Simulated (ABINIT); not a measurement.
The system is GaP.

```xyz
4
Lattice="3.8417 0.0000 0.0000 -1.9209 3.3270 0.0000 0.0000 0.0000 6.3329" Properties=species:S:1:pos:R:3 pbc="T T T"
Ga    0.0000    2.2180    0.0003
Ga    1.9209    1.1090    3.1668
P     0.0000    2.2180    2.3682
P     1.9209    1.1090    5.5346
```

Measurements of this composition are mostly on another form, of space group No. 216.

Base run:

* Program: ABINIT 10.8.3 (patched build)
* Functional: r2SCAN
* Potentials or basis: JTH PAW PBE v2.0
* Cutoff: 653 eV
* k mesh: 8 × 8 × 4
* Occupations: fermi-dirac, width 0.05 eV
* Spin: no spin polarisation

Its results: band gap on the k mesh 1.75 eV, direct; pressure -0.2 GPa.

Question: The run is repeated on the same cell with these changes: functional from r2SCAN to PBEsol; cutoff from 653 eV to 544 eV; fine-grid cutoff from 1251.72 eV to 1088.46 eV. What comes out?

Answer: Band gap on the k mesh 1.27 eV, direct; pressure -0.5 GPa.

Caveats: the PAW data sets were made with another functional, which shifts forces and pressure a little.

Wall time of the runs with 4 atoms in the input: PBEsol band structure, 2.2 min; r2SCAN band structure, 9 min. They ran on one thread of Arm Neoverse V1. Launch command: `abinit run.abi > log 2>&1`. Each time covers all that its run computed. The hosts were shared, so the times are rough.
